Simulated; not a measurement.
**HO: field gradients at two levels of theory**

Cell: a COD entry, ions relaxed with PBE at fixed cell.

Space group P4_12_12 (No. 92); a = 4.0600, c = 8.0000 Å.

| site | Wyckoff | site symmetry | x | y | z |
| --- | --- | --- | --- | --- | --- |
| H | 8b | 1 | 0.9315 | 0.3090 | 0.1313 |
| O | 8b | 1 | 0.0530 | 0.1891 | 0.2224 |

One atom of each set is listed.

First run. Method: Kohn–Sham DFT, PBE, plane waves and PAW, scalar-relativistic, 420 eV cutoff, Γ-centred 8×8×4 k-points, Fermi–Dirac smearing 0.05 eV.

```csv
site,V_zz (10²¹ V/m²),η
H,2.70,0.23
O,27.2,0.72
```

Second run. The same atoms and settings, except that the functional is r2SCAN and the cutoff is 500 eV.

Q: What does the second run give?

A: 

```tsv
site	V_zz	η	change of V_zz
H	2.59	0.25	-0.11
O	28.0	0.72	+0.75
```

The largest change of V_zz is on O, from 27.2 to 28.0. In per cent, |V_zz| changes by -4 on H, +3 on O (all sites that start above 0.5).

For the second run: The largest force is 0.4 eV/Å, so the atoms aren't at the calculated equilibrium and relaxing them would move these values.

Of two timed runs behind this (inputs of 16 atoms), the shorter took 54 s of wall time and the longer 67 s, on one thread of Arm Neoverse V2. The hosts were shared, so the times are rough. The program was a development build.
